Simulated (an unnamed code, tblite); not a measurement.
## A script for MgTe (GFN2-xTB)

These are simulated results from tblite 0.8.0, not measurements. The cell began as a database structure and was relaxed with r2SCAN in plane waves (unnamed code). All runs are without spin polarisation.

It is cubic, Fm-3m (No. 225); a = 5.951 Å in the conventional setting, 26.34 Å³ an atom. Mg has 6 Te at 2.98 Å; Te has 6 Mg at 2.98 Å.

tblite solves periodic systems at the zone centre alone, so the script builds a cluster of 2×2×2 conventional cells (64 atoms), which folds in a coarse mesh of k points.

run.py reads:

```python
import json
from ase import Atoms
from ase.build import make_supercell
from ase.units import Bohr, GPa, Hartree
from tblite.interface import Calculator

atoms = Atoms(['Mg', 'Te'],
              cell=[[-0.0, 2.975414, 2.975414], [2.975414, -0.0, 2.975414], [2.975414, 2.975414, 0.0]],
              scaled_positions=[[-0.0, 0.0, 0.0], [0.5, 0.5, 0.5]],
              pbc=True)
cluster = make_supercell(atoms, [[-2, 2, 2], [2, -2, 2], [2, 2, -2]])
calc = Calculator('GFN2-xTB', cluster.numbers, cluster.positions / Bohr, lattice=cluster.cell[:] / Bohr, periodic=cluster.pbc)
calc.set('temperature', 0.02 / Hartree)
calc.set('max-iter', 150)
res = calc.singlepoint()
levels = res.get('orbital-energies') * Hartree
nv = round(res.get('orbital-occupations').sum() / 2)
cells = len(cluster) // len(atoms)
out = {'energy_per_cell': res.get('energy') * Hartree / cells, 'homo': levels[nv - 1], 'lumo': levels[nv],
       'stress': (-res.get('virial') * Hartree / cluster.get_volume() / GPa).tolist(), 'charges': res.get('charges')[:len(atoms)].tolist(), 'electrons': 2 * nv / cells}
json.dump(out, open('results.json', 'w'))
for key, value in out.items():
    print(key, value)
```

Command: `python run.py`.

The log:

```
------------------------------------------------------------
  cycle        total energy    energy error   density error
------------------------------------------------------------
      1     -100.7845560250  -1.0100692E+02   4.5406706E-01
      2     -62.37077359133   3.8413782E+01   4.4093450E-01
      3     -79.41349022697  -1.7042717E+01   3.7973670E-01
      4     -117.5068128329  -3.8093323E+01   7.9891792E-02
      5     -118.3122308633  -8.0541803E-01   2.3851107E-02
      6     -118.2114521201   1.0077874E-01   3.2444509E-02
      7     -118.3238958576  -1.1244374E-01   1.1757243E-02
      8     -118.3310046624  -7.1088048E-03   9.7309182E-03
      9     -118.3442928236  -1.3288161E-02   3.9182837E-03
     10     -118.3453446075  -1.0517839E-03   3.0201967E-03
     11     -118.3465553748  -1.2107674E-03   1.3320451E-03
     12     -118.3467302424  -1.7486756E-04   8.5736047E-04
     13     -118.3468495569  -1.1931451E-04   9.6119745E-05
     14     -118.3468504914  -9.3451040E-07   2.9942157E-05
     15     -118.3468505218  -3.0383688E-08   1.6730552E-05
------------------------------------------------------------

energy_per_cell -100.63693232240647
homo -9.032892703064313
lumo -8.546553393827072
stress [[4.1435035467514565, -2.2626233517624301e-13, 1.1473041819680824e-13], [-2.262690564335271e-13, 4.143503546751009, 8.60601674461298e-14], [1.1473098705551015e-13, 8.606708637510537e-14, 4.143503546751156]]
charges [0.1698655844456735, -0.16984712779392433]
electrons 8.0
```

The cycle table is in hartree for the whole cluster, and the lines after it are in eV (the energy for one cell). The printed stress is in GPa and positive in compression, and the pressure is its mean diagonal.

GFN2-xTB gives a gap of 0.49 eV. On the same cell, plane-wave PBE (unnamed code, 8×8×8 k points and the special points) gives a gap of 0.45 eV and r2SCAN a gap of 1.00 eV; on shared hosts these took about 1.8 and 5.2 core-seconds on the 2-atom cell. Spin-orbit coupling, left out in all these runs, can cut or reorder the gap by tenths of an eV, up to about 1 eV with Pb or Bi. xTB was fitted to molecules, so gaps, charges and pressures of solids can be far off, and the gap also depends on the size of the cluster.

The same script was run on cells scaled at fixed shape and fractional coordinates:

```
volume (Å³/atom)  energy (meV/atom)  pressure (GPa, positive in compression)  gap (eV)
           23.18              133.5                                     9.51      0.78
           24.76               53.0                                     6.62      0.64
           26.34                0.0                                     4.14      0.49
           27.92              -30.7                                     2.37      0.37
           29.50              -42.1                                     0.31      0.28
```

The minimum lies beyond the largest of these volumes.

xTB was fitted mostly to molecules, and a small cluster samples few k points, so gaps, pressures and kinks along a curve can be far from a solid's.

Spin-orbit coupling is left out, which matters wherever the heavy atoms make up the band edges.
